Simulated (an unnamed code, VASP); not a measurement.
## TlCl in VASP and in the unnamed code

```
CELL_PARAMETERS angstrom
0.00000 3.21955 3.21955
3.21955 0.00000 3.21955
3.21955 3.21955 0.00000
ATOMIC_POSITIONS crystal
Tl 0.00000 0.00000 0.00000
Cl 0.50000 0.50000 0.50000
```

The cell comes from a database or a generator and needn't be the stable form of this composition.

Alike in both runs: functional r2SCAN; k mesh 6 × 6 × 6; occupations gaussian, width 0.02 eV; no spin polarisation.

The unnamed code relaxed the structure, and its values are those at the end. VASP's run is a single point on that final structure, the one shown.

|  | VASP | unnamed code |
| --- | --- | --- |
| version | VASP 6.6.1 | unnamed code |
| potentials or method | VASP PAW PBE potentials, release 64 (Tl_d, Cl) | scalar-relativistic, plane waves, PAW |
| plane-wave cutoff (eV) | 520 | 500 |
| valence electrons in the cell | 20 | 20 |

```tsv
	VASP	unnamed code	unnamed code less VASP
gap on the k mesh at the Fermi level (eV)	2.73	2.72	-0.010
least direct gap on the mesh (eV)	2.73	2.72	-0.010
pressure (GPa)	-0.1	0.0	+0.07
```

The functional is the same, so the differences come from potentials, cutoffs and numerics.

Caveats: the PAW data sets were made with another functional, which shifts forces and pressure a little (VASP); spin-orbit coupling is left out, which as a rule narrows the gap of such compounds by several tenths of an eV. A k mesh can miss the band edges. r2SCAN opens gaps a little over a GGA but as a rule still falls short of measured ones.

How long it took:

- unnamed code: 7.5 s of wall time on 1 thread of an Arm Neoverse V1, started by `dft run input.yaml --threads 1 --pin off --max-ram 2048MiB --backend cpu --events-out ev --progress --plain --runs-dir out`.

Each run was timed once on a shared host, so it is rough. The unnamed code's time covers its whole relaxation, of 2 steps. The unnamed code was a development build.
